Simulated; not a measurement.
Si under changes of volume

One of the cells (14.668 Å³/atom); the others are scaled copies at fixed shape and fractional positions:

```xyz
1
Lattice="2.6205 0.0000 0.0000 -1.3103 2.2695 0.0000 0.0000 0.0000 2.4664" Properties=species:S:1:pos:R:3 pbc="T T T"
Si    0.0000    0.0000    0.0000
```

This isn't the form of Si at room conditions, which is diamond.

* Program: an electronic-structure code
* Functional: LDA
* Potentials or basis: built-in PAW
* Cutoff: 420 eV (not typed: the program's choice for these potentials)
* k mesh: 12 × 12 × 11
* Occupations: fermi-dirac, width 0.05 eV
* Spin: no spin polarisation

| volume (Å³/atom) | energy over the lowest point (meV/atom) | pressure (GPa) |
| --- | --- | --- |
| 13.788 | 15.28 | 7.0 |
| 14.081 | 5.16 | 4.1 |
| 14.375 | 0.26 | 1.4 |
| 14.668 | 0.00 | -1.0 |
| 14.961 | ? | ? |
| 15.255 | 11.52 | -5.1 |
| 15.548 | 22.41 | -6.8 |

What does the run at 14.961 Å³/atom give?

Energy over the lowest point 3.92 meV/atom; pressure -3.2 GPa.

Worked out: A Birch-Murnaghan fit of order 3 (a polynomial in V^(-2/3)) to the other rows has its minimum at 14.54 Å³/atom with B0 = V·E''(V) = 118 GPa and B' = 4.7 at fixed shape and positions, which overstates the stiffness. It gives 3.90 meV/atom at 14.961 Å³/atom, against the run's 3.92, and -dE/dV = -3.2 GPa, against -3.2.

Energies are extrapolated to zero smearing.

Caveats: the PAW data sets come from PBE, with cores solved anew for the run's functional, which leaves a small shift of forces and pressure.

Time and hardware: 7 timed runs behind this (LDA single point) took 3.7 to 4.6 s of wall time each (median 4.4 s), on 2 threads of Intel Xeon at 2.5 GHz (Skylake/Cascade Lake). Launch command: `dft run input.yaml --threads 2 --pin off --max-ram 5632MiB --backend cpu --events-out ev --progress --plain --runs-dir out`. The hosts were shared with other jobs. The program was a development build.
